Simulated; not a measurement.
Runs of the program on MnS. Symmetry: F-43m, No. 216, cubic system. Conventional cell: a = 4.947 Å, b = 4.947 Å, c = 4.947 Å, α = 90.00°, β = 90.00°, γ = 90.00°. Around Mn (site symmetry -43m) lie 4 S at 2.14 Å. S (site symmetry -43m) is surrounded by 4 Mn at 2.14 Å. The cell is a database's computed one.

| spin | fixed moment (μB) | pressure (GPa) | moment (μB) |
| --- | --- | --- | --- |
| collinear, program default start | 0.0 | (a) | 0.00 |
| collinear, ferromagnetic start | 1.0 | -0.3 | 1.00 |
| collinear, ferromagnetic start | 2.0 | 7.1 | 2.00 |
| collinear, ferromagnetic start | 8.0 | 101.4 | 8.00 |
| collinear, ferromagnetic start | 3.0 | 17.8 | 3.00 |

Alike in all rows: task single point; level PBEsol; potentials or basis built-in PAW; cell as given; k mesh 8 × 8 × 8; cutoff (eV) 420; smearing fermi-dirac 0.05 eV.

Estimate the missing entries.

(a) -3.2.

Caveats: the total moment is fixed, so each spin has its own Fermi level; the PAW data sets come from PBE, with cores solved anew for the run's functional, which leaves a small shift of forces and pressure; the thresholds are loose for stress; a cell with one magnetic atom can't hold antiferromagnetic order, which such compounds often take (some runs); the pressure on the cell as given is tens of GPa (some runs).

Run times: 5 timed runs behind this (PBEsol single point; inputs of 2 atoms) took 1.3 to 2.8 s of wall time each (median 2 s), on 2 threads of Arm Neoverse V1. Launch command: `dft run input.yaml --threads 2 --pin off --max-ram 5632MiB --backend cpu --events-out ev --progress --plain --runs-dir out`. The hosts were shared, and the program was a development build.
